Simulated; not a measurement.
Si (Fd-3m): PBEsol against r²SCAN

```
CELL_PARAMETERS angstrom
0.00000 2.71673 2.71673
2.71673 0.00000 2.71673
2.71673 2.71673 0.00000
ATOMIC_POSITIONS crystal
Si 0.25000 0.25000 0.25000
Si 0.00000 0.00000 0.00000
```

This cell (20.05 Å³ an atom) was relaxed by PAW under PBEsol, and each functional gets its own cell relaxed so. Quantity: Kohn-Sham band edges (generalised Kohn-Sham for r²SCAN; the gap between refined extrema, the direct gap on the fine mesh).

Runs: (1) PBEsol, all-electron LAPW, scalar-relativistic; k mesh 8×8×8, fixed occupations, basis error target 1 meV/atom. (2) r²SCAN, all-electron LAPW, scalar-relativistic; k mesh 8×8×8, fixed occupations, basis error target 1 meV/atom.

Under PBEsol: gap = 0.47 eV, least direct gap = 2.52 eV, electron conductivity mass = 0.257 mₑ, ε∞ without local fields (PAW) = 14.03.

Question: Which way does r²SCAN move the volume, and by how much?

Answer: a = 5.444 Å, 20.17 Å³ an atom: 0.6 % larger.

Question: What does r²SCAN give for these quantities?

Answer: 

```tsv
quantity	PBEsol	r²SCAN	change
gap	0.47 eV	0.77 eV	+66 %
least direct gap	2.52 eV	2.74 eV	+9 %
electron conductivity mass	0.257 mₑ	0.260 mₑ	under 1 %
ε∞ without local fields (PAW)	14.03	11.95	-15 %
```

Keep in mind: semilocal gaps are low, and light masses and ε∞ follow the gap.

Run times: 6 timed runs behind this (inputs of 2 atoms) needed 5.7 to 28 s of wall time each (median 18 s), on one thread of Arm Neoverse V2. Among them: PBEsol band structure (2 runs), 14 to 28 s each; r2SCAN band structure (2 runs), 22 to 24 s each. Each time covers all that its run computed. The hosts were shared, so the times are rough. The program was a development build.
